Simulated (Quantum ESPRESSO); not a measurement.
**CeS under changes of volume**

One of the cells (24.113 Å³/atom); the others are scaled copies at fixed shape and fractional positions:

```
Ce S
1.0
     0.00000    2.88900    2.88900
     2.88900    0.00000    2.88900
     2.88900    2.88900    0.00000
Ce S
1 1
Direct
  0.00000 0.00000 0.00000
  0.50000 0.50000 0.50000
```

| Quantity | Value |
| --- | --- |
| Program | Quantum ESPRESSO 7.5 |
| Functional | PBE |
| Potentials or basis | SSSP 1.3 efficiency PBE |
| Cutoff | 748 eV |
| Density cutoff | 5987 eV |
| k mesh | 8 × 8 × 8 |
| Occupations | fermi-dirac, width 0.05 eV |
| Spin | collinear spin, ferromagnetic start |
| Starting moments | [1.0, 0.0] μB |

```tsv
volume (Å³/atom)	energy over the lowest point (meV/atom)	pressure (GPa)	moment (μB per cell)
22.666	2.17	1.8	0.51
23.148	0.00	0.1	0.57
23.630	3.04	-1.5	0.62
24.113	?	?	?
24.595	22.38	-4.1	0.75
25.077	37.48	-5.2	0.82
```

**Question.** What does the run at 24.113 Å³/atom give?

**Answer.** Energy over the lowest point 10.70 meV/atom; pressure -2.9 GPa; moment 0.68 μB per cell.

Worked out: A Birch-Murnaghan fit of order 3 (a polynomial in V^(-2/3)) to the other rows has its minimum at 23.10 Å³/atom with B0 = V·E''(V) = 85 GPa and B' = 5.6. It gives 10.73 meV/atom at 24.113 Å³/atom, against the run's 10.70, and -dE/dV = -3.2 GPa, against -2.9. A straight line through the other rows of the moment, of slope 0.128 μB per Å³/atom, gives 0.69 μB, against the run's 0.68.

Energies are extrapolated to zero smearing.

Caveats: the magnetic or orbital state may not be the lowest; without U or exact exchange the f levels are misplaced, which can close gaps and shift moments and volumes.

Cost: 6 timed runs behind this (PBE single point; inputs of 2 atoms) took 2.4 to 3 min of wall time each (median 2.6 min), on one thread of Arm Neoverse V1. Launch command: `OMP_NUM_THREADS=1 pw.x -in pw.in > pw.out`. The hosts were shared with other jobs, which can slow a run.
